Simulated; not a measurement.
# LiZn: do energies and stresses tell the same story?

Level of theory: DFT PBE, scalar-relativistic, plane waves, PAW.

Settings: cutoff 420 eV, Γ-centred mesh 12×12×12 on the computed 4-atom cell, Gaussian smearing of 0.10 eV; no spin polarisation.

Relaxed cell: Fd-3m, a = 6.160 Å, b = 6.160 Å, c = 6.160 Å, α = 90.00°, β = 90.00°, γ = 90.00°, 4 atoms in the primitive cell. Whether it is the stable form of this composition wasn't checked.

Energies at zero smearing and pressures from the stress tensor, at volumes with shape and atoms relaxed:
| V (Å³/atom) | E − E(first) (meV/atom) | P (GPa) |
| --- | --- | --- |
| 12.858 | 0.00 | 7.21 |
| 13.296 | -16.54 | 4.94 |
| 13.734 | -27.35 | 3.02 |
| 14.172 | -33.33 | 1.40 |
| 14.611 | -35.20 | 0.02 |
| 15.049 | -33.60 | -1.14 |
| 15.487 | -29.08 | -2.13 |
| 16.072 | -19.21 | -3.23 |

Question: Check P = −dE/dV between neighbouring volumes, and get the bulk modulus from the pressures alone.

Answer: With 1 eV/Å³ = 160.2 GPa:
```json
{"middle V (Å³/atom)": "13.077", "−ΔE/ΔV (GPa)": "6.044", "mean P (GPa)": "6.075"}
{"middle V (Å³/atom)": "13.515", "−ΔE/ΔV (GPa)": "3.954", "mean P (GPa)": "3.981"}
{"middle V (Å³/atom)": "13.953", "−ΔE/ΔV (GPa)": "2.183", "mean P (GPa)": "2.209"}
{"middle V (Å³/atom)": "14.392", "−ΔE/ΔV (GPa)": "0.684", "mean P (GPa)": "0.709"}
{"middle V (Å³/atom)": "14.830", "−ΔE/ΔV (GPa)": "-0.582", "mean P (GPa)": "-0.562"}
{"middle V (Å³/atom)": "15.268", "−ΔE/ΔV (GPa)": "-1.655", "mean P (GPa)": "-1.639"}
{"middle V (Å³/atom)": "15.780", "−ΔE/ΔV (GPa)": "-2.704", "mean P (GPa)": "-2.680"}
```

The two differ by 0.03 GPa at most. The mean of two end pressures misses the average over a step by about ΔV² P″/12, up to 0.03 GPa here; with that taken off 0.01 GPa remains. Around V = 14.611 Å³/atom, the two neighbours give B = −V ΔP/ΔV = 14.611 × 2.54 / 0.877 = 42.3 GPa, against B0 = 42.1 GPa from the Birch–Murnaghan fit of the energies.

Cost: 9 runs of about 1.8 core-minutes in all, on AMD EPYC 7R43 (Zen 3) (shared hosts).